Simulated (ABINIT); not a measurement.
# TaSe2 (P-3m1) in ABINIT: reference runs, part 2 of 2

ABINIT 10.8.3 (patched build).

**3. Single point, PBE**

Contents of run.py:

```python
import json, os
import numpy as np
from ase.units import GPa
from ase.calculators.abinit import Abinit, AbinitProfile
from ase import Atoms

atoms = Atoms(['Ta', 'Se', 'Se'],
              cell=[[3.5098476785, 0.0, 0.0], [-1.7549238393, 3.039617253, 0.0], [0.0, 0.0, 6.59959885]],
              scaled_positions=[[0.0, 0.0, 0.0], [0.3333333333, 0.6666666667, 0.24660727], [0.6666666667, 0.3333333333, 0.75339273]],
              pbc=True)

profile = AbinitProfile(command='abinit', pp_paths=[os.path.abspath('pseudos')])
params = dict(
    pps='pawxml', xc='PBE',
    ecut=517.0163,
    pawecutdg=1034.0327,
    kptopt=1,
    ngkpt=[9, 9, 4],
    nshiftk=1,
    shiftk=[0.0, 0.0, 0.0],
    ixc=11,
    nband=17,
    occopt=3,
    tsmear=0.05,
    nstep=100,
    tolvrs=1e-09,
    prtwf=0,
    prtden=0,
)

atoms.calc = Abinit(profile=profile, directory='run', **params)
energy = atoms.get_potential_energy()
forces = atoms.get_forces()
stress = atoms.get_stress()
print(f'energy {energy:.6f} eV')
print('forces (eV/A)')
print(np.round(forces, 5))
print('stress (GPa, Voigt, tension positive)', np.round(stress / GPa, 4))
json.dump(dict(energy=energy, forces=forces.tolist(), stress=stress.tolist(), cell=atoms.cell.tolist(), frac=atoms.get_scaled_positions(wrap=False).tolist()), open('results.json', 'w'))
```

Potentials or basis: JTH PAW PBE v2.0.

Run with:

```
$ python run.py
```

Standard output:

```text
energy -2128.343434 eV
forces (eV/A)
[[-0.      -0.      -0.     ]
 [ 0.       0.       0.29915]
 [-0.      -0.      -0.29915]]
stress (GPa, Voigt, tension positive) [-0.5942 -0.5942 -2.6262  0.      0.      0.    ]
```

abinit.in:

```text
ecut 517.0163 eV
ixc 11
kptopt 1
natom 3
nband 17
ngkpt
9 9 4
nshiftk 1
nsppol 1
nstep 100
occopt 3
pawecutdg 1034.0327 eV
prtden 0
prtwf 0
shiftk
0.0 0.0 0.0
tolvrs 1e-09
tsmear 0.05 eV
#Definition of the unit cell
acell
1.00000000000000 1.00000000000000 1.00000000000000 Angstrom
rprim
3.50984767850000 0.00000000000000 0.00000000000000
-1.75492383930000 3.03961725300000 0.00000000000000
0.00000000000000 0.00000000000000 6.59959885000000
chkprim 0 # Allow non-primitive cells
#Definition of the atom types
ntypat 2
znucl 34 73
#Enumerate different atomic species
typat
 2 1 1
pseudos "./pseudos/Se.GGA_PBE-JTH.xml,
./pseudos/Ta.GGA_PBE-JTH.xml"
#Definition of the atoms
xcart
0.00000000000000 0.00000000000000 0.00000000000000
-0.00000000039462 3.82936275721732 3.07554638220251
3.31632542818491 1.91468137832146 9.39588798468583
chkexit 1 # abinit.exit file in the running directory terminates after the current SCF
```

abinit.abo:

```text
.Version 10.8.3 of ABINIT
 Symmetries : space group P-3 m 1 (#164); Bravais hP (primitive hexag.)
================================================================================
 Values of the parameters that define the memory need of the present run
     intxc =       0    ionmov =       0      iscf =      17    lmnmax =      18
     lnmax =       6     mgfft =      50  mpssoang =       3    mqgrid =    3461
     natom =       3  nloc_mem =       2    nspden =       1   nspinor =       1
    nsppol =       1      nsym =      12    n1xccc =       1    ntypat =       2
    occopt =       3   xclevel =       2
       mpw =        1902          nfft =       45000          nkpt =          43
 PAW method is used; the additional fine FFT grid is defined by:
   mgfftf=        72    nfftf =    115200
================================================================================
================================================================================

--------------------------------------------------------------------------------
------------- Echo of variables that govern the present computation ------------
--------------------------------------------------------------------------------
 -outvars: echo values of preprocessed input variables --------
            acell      1.8897261259E+00  1.8897261259E+00  1.8897261259E+00 Bohr
              amu      7.89600000E+01  1.80947900E+02
          chkexit           1
          chkprim           0
             ecut      1.89999986E+01 Hartree
              ixc          11
[... 229 lines left out ...]
total_energy_dc     : -7.82151778605578E+01
total_energy_dc_eV  : -2.12834341506174E+03
...

--- !EnergyTermsWithPAWCore
iteration_state     : {dtset: 1, }
comment             : 'Components of total free energy, including PAW core contributions'
Total energy        : -2.04651880030443E+04
Total energy DC     : -2.04651880023533E+04
Total energy (eV)   : -5.56886135347454E+05
Total energy DC (eV): -5.56886135328652E+05
...

 Cartesian components of stress tensor (hartree/bohr^3)
  sigma(1 1)= -2.01964313E-05  sigma(3 2)=  0.00000000E+00
  sigma(2 2)= -2.01964314E-05  sigma(3 1)=  0.00000000E+00
  sigma(3 3)= -8.92623944E-05  sigma(2 1)=  2.53409798E-13

-Cartesian components of stress tensor (GPa)         [Pressure=  1.2715E+00 GPa]
- sigma(1 1)= -5.94199524E-01  sigma(3 2)=  0.00000000E+00
- sigma(2 2)= -5.94199526E-01  sigma(3 1)=  0.00000000E+00
- sigma(3 3)= -2.62619031E+00  sigma(2 1)=  7.45557366E-09

== END DATASET(S) ==============================================================
================================================================================

 -outvars: echo values of variables after computation  --------
            acell      1.8897261259E+00  1.8897261259E+00  1.8897261259E+00 Bohr
           etotal     -7.8215177861E+01
            fcart     -0.0000000000E+00 -0.0000000000E+00 -0.0000000000E+00
                       1.6238727360E-28  9.3754336130E-29  5.8174477511E-03
                      -1.6238727360E-28 -9.3754336130E-29 -5.8174477511E-03
            rprim      3.5098476785E+00  0.0000000000E+00  0.0000000000E+00
                      -1.7549238393E+00  3.0396172530E+00  0.0000000000E+00
                       0.0000000000E+00  0.0000000000E+00  6.5995988500E+00
           strten     -2.0196431322E-05 -2.0196431375E-05 -8.9262394430E-05
                       0.0000000000E+00  0.0000000000E+00  2.5340979804E-13
           xangst      0.0000000000E+00  0.0000000000E+00  0.0000000000E+00
                      -3.3333751265E-11  2.0264115020E+00  1.6275090556E+00
                       1.7549238392E+00  1.0132057510E+00  4.9720897944E+00
             xred      0.0000000000E+00  0.0000000000E+00  0.0000000000E+00
                       3.3333333333E-01  6.6666666667E-01  2.4660727001E-01
                       6.6666666667E-01  3.3333333333E-01  7.5339272999E-01
 Calculation completed.
```

Results:

| Property | Result |
| --- | --- |
| Free energy | -2128.3434 eV |
| Pressure | 1.3 GPa |
| Largest force | 0.299 eV/Å |
| Band gap on the k mesh | none (metal or under the smearing width) |
| Valence electrons inside the program's atomic spheres | Ta 10.47; Se 4.00 |

Forces in eV/Å, atoms in the order of the input:
```
Ta   0.000  0.000  0.000
Se   0.000  0.000  0.299
Se   0.000  0.000 -0.299
```

Stress tensor (GPa, compression positive):
```
0.59 0.00 0.00
0.00 0.59 0.00
0.00 0.00 2.63
```

Caveat: this functional lacks dispersion, which binds the layers, so the pressure and a relaxed spacing across them are unreliable.

**4. Single point, PBE (atoms moved at random, drawn with an rms of 0.05 Å)**

Contents of run.abi:

```
# Pseudopotentials
pp_dirpath "./"
pseudos "Ta.GGA_PBE-JTH.xml, Se.GGA_PBE-JTH.xml"

# Structure
acell 6.6326508515 6.6326508516 12.4714343589
rprim
     1.0000000000     0.0000000000     0.0000000000
    -0.5000000000     0.8660254038     0.0000000000
     0.0000000000     0.0000000000     1.0000000000
ntypat 2
znucl 73 34
natom 3
typat 1 2 2
xred
    -0.0171490000    -0.0095960000    -0.0028050000
     0.3255340000     0.6785160000     0.2446130000
     0.6671600000     0.3348270000     0.7543630000
chkprim 0
chksymtnons 0
tolsym 1.0e-6

# Plane-wave basis
ecut 19.0
pawecutdg 38.0

# k points
kptopt 1
ngkpt 9 9 4
nshiftk 1
shiftk 0.0 0.0 0.0

# Exchange and correlation
ixc 11

# Bands and occupations
nband 17
occopt 3
tsmear 0.00183747

# SCF cycle
nstep 100
tolvrs 1.0e-9

# Output
iomode 3
prtwf 0
prtden 0
prteig 0
prtebands 0
enunit 1
```

Potentials or basis: JTH PAW PBE v2.0.

Run with:

```
$ abinit run.abi > log 2>&1
```

run.abo:

```text
.Version 10.8.3 of ABINIT
 Symmetries : space group P1 (#  1); Bravais aP (primitive triclinic)
================================================================================
 Values of the parameters that define the memory need of the present run
     intxc =       0    ionmov =       0      iscf =      17    lmnmax =      18
     lnmax =       6     mgfft =      50  mpssoang =       3    mqgrid =    3461
     natom =       3  nloc_mem =       2    nspden =       1   nspinor =       1
    nsppol =       1      nsym =       1    n1xccc =       1    ntypat =       2
    occopt =       3   xclevel =       2
       mpw =        1902          nfft =       45000          nkpt =         163
 PAW method is used; the additional fine FFT grid is defined by:
   mgfftf=        72    nfftf =    115200
================================================================================
================================================================================

--------------------------------------------------------------------------------
------------- Echo of variables that govern the present computation ------------
--------------------------------------------------------------------------------
 -outvars: echo values of preprocessed input variables --------
            acell      6.6326508515E+00  6.6326508516E+00  1.2471434359E+01 Bohr
              amu      1.80947900E+02  7.89600000E+01
          chkprim           0
      chksymtnons           0
             ecut      1.90000000E+01 Hartree
           enunit           1
                       outvar_i_n : Printing only first  50 k-points.
              ixc          11
[... 238 lines left out ...]
Total energy        : -2.04651871634073E+04
Total energy DC     : -2.04651871612017E+04
Total energy (eV)   : -5.56886112499768E+05
Total energy DC (eV): -5.56886112439750E+05
...

 Cartesian components of stress tensor (hartree/bohr^3)
  sigma(1 1)= -4.76705701E-05  sigma(3 2)=  2.27709881E-05
  sigma(2 2)= -3.29861923E-05  sigma(3 1)= -4.03504203E-05
  sigma(3 3)= -1.27259854E-04  sigma(2 1)=  1.63101188E-05

-Cartesian components of stress tensor (GPa)         [Pressure=  2.0390E+00 GPa]
- sigma(1 1)= -1.40251659E+00  sigma(3 2)=  6.69945599E-01
- sigma(2 2)= -9.70487283E-01  sigma(3 1)= -1.18715035E+00
- sigma(3 3)= -3.74411418E+00  sigma(2 1)=  4.79860262E-01

== END DATASET(S) ==============================================================
================================================================================

 -outvars: echo values of variables after computation  --------
            acell      6.6326508515E+00  6.6326508516E+00  1.2471434359E+01 Bohr
           etotal     -7.8214336709E+01
            fcart      2.3618757184E-03  5.7933010083E-03  6.0565646800E-03
                       2.0310678387E-03 -4.6755082991E-03  5.8860120287E-03
                      -4.3929435570E-03 -1.1177927092E-03 -1.1942576709E-02
            rprim      1.0000000000E+00  0.0000000000E+00  0.0000000000E+00
                      -5.0000000000E-01  8.6602540380E-01  0.0000000000E+00
                       0.0000000000E+00  0.0000000000E+00  1.0000000000E+00
           strten     -4.7670570073E-05 -3.2986192301E-05 -1.2725985442E-04
                       2.2770988065E-05 -4.0350420303E-05  1.6310118776E-05
           xangst     -4.3350128647E-02 -2.9168167141E-02 -1.8511874762E-02
                      -4.8169149525E-02  2.0624289387E+00  1.6143476724E+00
                       1.7540340917E+00  1.0177459253E+00  4.9784931839E+00
             xred     -1.7149000000E-02 -9.5960000000E-03 -2.8050000000E-03
                       3.2553400000E-01  6.7851600000E-01  2.4461300000E-01
                       6.6716000000E-01  3.3482700000E-01  7.5436300000E-01
 Calculation completed.
```

Results:

* Free energy: -2128.3205 eV
* Pressure: 2.0 GPa
* Largest force: 0.657 eV/Å
* Band gap on the k mesh: none (metal or under the smearing width)
* Valence electrons inside the program's atomic spheres: Ta 10.49; Se 4.01, 4.02

Forces in eV/Å, atoms in the order of the input:
```
Ta   0.121  0.298  0.311
Se   0.104 -0.240  0.303
Se  -0.226 -0.057 -0.614
```

Stress tensor (GPa, compression positive):
```
 1.40 -0.48  1.19
-0.48  0.97 -0.67
 1.19 -0.67  3.74
```

**5. Equation of state, PBE**

Contents of run.abi:

```
ndtset 7
getwfk -1
scalecart1 3*0.9795861087
scalecart2 3*0.9864848297
scalecart3 3*0.9932883884
scalecart4 3*1.0000000000
scalecart5 3*1.0066227096
scalecart6 3*1.0131594038
scalecart7 3*1.0196128224

pp_dirpath "./"
pseudos "Ta.GGA_PBE-JTH.xml, Se.GGA_PBE-JTH.xml"

acell 3.5098476785 3.5098476785 6.59959885 Angstrom
rprim
     1.0000000000     0.0000000000     0.0000000000
    -0.5000000000     0.8660254038     0.0000000000
     0.0000000000     0.0000000000     1.0000000000
ntypat 2
znucl 73 34
natom 3
typat 1 2 2
xred
     0.0000000000     0.0000000000     0.0000000000
     0.3333333333     0.6666666667     0.2466072700
     0.6666666667     0.3333333333     0.7533927300

ecut 19.0
pawecutdg 38.0

kptopt 1
ngkpt 9 9 4
nshiftk 1
shiftk 0.0 0.0 0.0

ixc 11

nband 17
occopt 3
tsmear 0.05 eV

nstep 100
tolvrs 1.0e-9

iomode 3
prtwf 1
prtden 0
prteig 0
prtebands 0
enunit 2
```

Potentials or basis: JTH PAW PBE v2.0.

Run with:

```
$ abinit run.abi > log 2>&1
```

run.abo:

```text
.Version 10.8.3 of ABINIT
 DATASET    1 : space group P-3 m 1 (#164); Bravais hP (primitive hexag.)
================================================================================
 Values of the parameters that define the memory need for DATASET  1.
     intxc =       0    ionmov =       0      iscf =      17    lmnmax =      18
     lnmax =       6     mgfft =      48  mpssoang =       3    mqgrid =    3391
     natom =       3  nloc_mem =       2    nspden =       1   nspinor =       1
    nsppol =       1      nsym =      12    n1xccc =       1    ntypat =       2
    occopt =       3   xclevel =       2
       mpw =        1785          nfft =       34992          nkpt =          43
 PAW method is used; the additional fine FFT grid is defined by:
   mgfftf=        72    nfftf =    115200
================================================================================
================================================================================
[... 71 lines left out ...]
 DATASET    7 : space group P-3 m 1 (#164); Bravais hP (primitive hexag.)
================================================================================
 Values of the parameters that define the memory need for DATASET  7.
     intxc =       0    ionmov =       0      iscf =      17    lmnmax =      18
     lnmax =       6     mgfft =      50  mpssoang =       3    mqgrid =    3529
     natom =       3  nloc_mem =       2    nspden =       1   nspinor =       1
    nsppol =       1      nsym =      12    n1xccc =       1    ntypat =       2
    occopt =       3   xclevel =       2
       mpw =        2013          nfft =       45000          nkpt =          43
 PAW method is used; the additional fine FFT grid is defined by:
   mgfftf=        72    nfftf =    115200
[... 1686 lines left out ...]
           etotal4    -7.8215177861E+01
           etotal5    -7.8215265204E+01
           etotal6    -7.8214740280E+01
           etotal7    -7.8213662329E+01
            fcart1    -0.0000000000E+00 -0.0000000000E+00 -0.0000000000E+00
                      -0.0000000000E+00  3.8283244441E-28  2.5115717663E-02
                      -0.0000000000E+00 -3.8283244441E-28 -2.5115717663E-02
            fcart2    -0.0000000000E+00 -0.0000000000E+00  1.1564823173E-18
                      -0.0000000000E+00  1.9007760343E-28  1.8165526459E-02
                      -0.0000000000E+00 -1.9007760343E-28 -1.8165526459E-02
            fcart3     1.0898967879E-28 -6.2925220389E-29 -1.7347234760E-18
                      -2.1797935759E-28 -6.2925220389E-29  1.1766721430E-02
                       1.0898967879E-28  1.2585044078E-28 -1.1766721430E-02
            fcart4     5.4129091201E-29  1.5625722688E-28  5.7824115866E-19
[... 52 lines left out ...]
           xangst3     0.0000000000E+00  0.0000000000E+00  0.0000000000E+00
                      -4.5617915678E-16  2.0128110151E+00  1.6165858468E+00
                       1.7431454721E+00  1.0064055075E+00  4.9387190590E+00
           xangst4     0.0000000000E+00  0.0000000000E+00  0.0000000000E+00
                       9.1722697774E-17  2.0264115020E+00  1.6275090555E+00
                       1.7549238393E+00  1.0132057510E+00  4.9720897945E+00
           xangst5     0.0000000000E+00  0.0000000000E+00  0.0000000000E+00
                      -6.4793106430E-17  2.0398318369E+00  1.6382875753E+00
                       1.7665461902E+00  1.0199159185E+00  5.0050185013E+00
           xangst6     0.0000000000E+00  0.0000000000E+00  0.0000000000E+00
                       1.2534094188E-17  2.0530778693E+00  1.6489261043E+00
                       1.7780175907E+00  1.0265389346E+00  5.0375195318E+00
           xangst7     0.0000000000E+00  0.0000000000E+00  0.0000000000E+00
                       1.7759085886E-17  2.0661551509E+00  1.6594291016E+00
                       1.7893428488E+00  1.0330775755E+00  5.0696065086E+00
             xred      0.0000000000E+00  0.0000000000E+00  0.0000000000E+00
                       3.3333333333E-01  6.6666666667E-01  2.4660727000E-01
                       6.6666666667E-01  3.3333333333E-01  7.5339273000E-01
 Calculation completed.
```

Results:

```
Equilibrium volume                        : 23.77 Å³/atom
Bulk modulus at fixed shape and positions : 100 GPa
Pressure derivative of the bulk modulus   : 4.2
```

Energy against volume, from the lowest point:
```csv
volume (Å³/atom),energy (meV/atom)
22.061,42.83
22.531,21.50
23.000,7.72
23.469,0.79
23.939,0.00
24.408,4.76
24.878,14.54
```

Caveat: pressures at fixed basis lie under the slope of the energies; the cell was scaled at fixed shape and fractional positions, which overstates the stiffness of a crystal with free parameters, most of all of layers and chains; this functional lacks dispersion, which binds the layers, so the pressure and a relaxed spacing across them are unreliable.

**6. The runs side by side**

| task | cell | gap on the mesh (eV) | pressure (GPa) | largest force (eV/Å) |
| --- | --- | --- | --- | --- |
| single point | as given | none | 1.3 | 0.30 |
| single point | atoms moved at random, drawn with an rms of 0.05 Å | none | 2.0 | 0.66 |
| equation of state | as given | - | - | - |

Alike in all rows: level PBE; potentials or basis JTH PAW PBE v2.0; no spin polarisation; k mesh 9 × 9 × 4; cutoff (eV) 517; smearing fermi-dirac 0.05 eV.

Caveats: this functional lacks dispersion, which binds the layers, so the pressure and a relaxed spacing across them are unreliable (some runs); pressures at fixed basis lie under the slope of the energies (some runs); the cell was scaled at fixed shape and fractional positions, which overstates the stiffness of a crystal with free parameters, most of all of layers and chains (some runs).

Total energies depend on the potentials used, so only differences within one code and one set of settings carry meaning.
